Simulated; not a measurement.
## CsHgBr$_{3}$: how the free axis answers a strain

CsHgBr$_{3}$, Pm-3m, a = 5.602 Å. The structure is a COD entry; whether it is the stable form wasn't checked. The program: r2SCAN, PAW, 500 eV, Γ-centred 6×6×6 mesh on 5 atoms, Gaussian smearing 0.10 eV; no spin polarisation. Series: biaxial strain in the a-b plane, c and atoms relaxed; x is the strain in per cent. y is the change of c in per cent of 5.602 Å.

| x (%) | y (%) |
| --- | --- |
| -3.0 | ? |
| -2.0 | 1.86 |
| -1.0 | 0.90 |
| 0.0 | 0.00 |
| 1.0 | -0.87 |
| 2.0 | -1.62 |
| 3.0 | -2.31 |

**Question.** Fit y = c1 x + c2 x² to the other rows, say what c1 measures, and predict the missing y.

**Answer.** Least squares on the rows shown. y = −0.8697 x + 0.03202 x². With no stress along c, c1 = −2C12/C11 = -0.870. At x = -3.0 the fit asked for gives 2.90 %. The run gave 2.82 %, so the fit is 0.08 % too high, 1.6 % of the span of the series, against an rms of 0.02 % on the fitted rows. The row lies outside the fitted range. With a term in x³ added, a fit to the same known rows predicts 2.83 %, so most of the miss is curvature that the known rows already hold.

Spin–orbit coupling is left out, which can shift energies with elements as heavy as these.

Symmetry holds off the tilts and polar distortions that many cubic perovskites undergo.

Wall time of the runs with 5 atoms in the input, where recorded: r2SCAN single point, 15 s; r2SCAN cell relaxation (6 runs), 94 s to 1.9 min each. They ran on one thread of Arm Neoverse V2. The times give a sense of scale, and aren't a controlled comparison. The hosts were shared with other jobs. The program was a development build.
